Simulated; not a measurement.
TiNi: single point with PBE

TiNi:

```
Ni Ti
1.0
     2.98807    0.00000    0.00000
     0.00000    2.98807    0.00000
     0.00000    0.00000    2.98807
Ni Ti
1 1
Direct
  0.00000 0.00000 0.00000
  0.50000 0.50000 0.50000
```

The cell comes from a database or a generator and needn't be the stable form of this composition.

```
Program             : unnamed code
Task                : single point
Functional          : PBE
Potentials or basis : built-in PAW
Cutoff              : 420 eV (not typed: the program's choice for these potentials)
k mesh              : 9 × 9 × 9
Occupations         : gaussian, width 0.018 eV
Spin                : collinear spin, ferromagnetic start
Starting moments    : [1.0, 1.0] μB
```

The pressure is 3.9 GPa. The band gap on the k mesh is none (metal or under the smearing width) and the net moment is 0.35 μB per cell. The absolute moment is 0.35 μB per cell and the site moments are Ni +0.15; Ti +0.14 μB.

Levels at points of the mesh, in eV from the Fermi level:
Spin up:
| k point | band 12 | band 13 | band 14 | band 15 | band 16 | band 17 | band 18 | band 19 |
| --- | --- | --- | --- | --- | --- | --- | --- | --- |
| (0.00, 0.00, 0.00) | -2.05 | -2.05 | -2.05 | 0.36 | 0.36 | 2.53 | 2.53 | 2.53 |
Spin down:
| k point | band 11 | band 12 | band 13 | band 14 | band 15 | band 16 | band 17 | band 18 |
| --- | --- | --- | --- | --- | --- | --- | --- | --- |
| (0.00, 0.00, 0.00) | -3.83 | -1.96 | -1.96 | -1.96 | 0.55 | 0.55 | 2.67 | 2.67 |

Wall time 2.3 s on 2 threads of Intel(R) Xeon(R) Platinum 8175M CPU @ 2.50GHz (Skylake/Cascade Lake), on a shared host, peak memory 0.38 GiB.
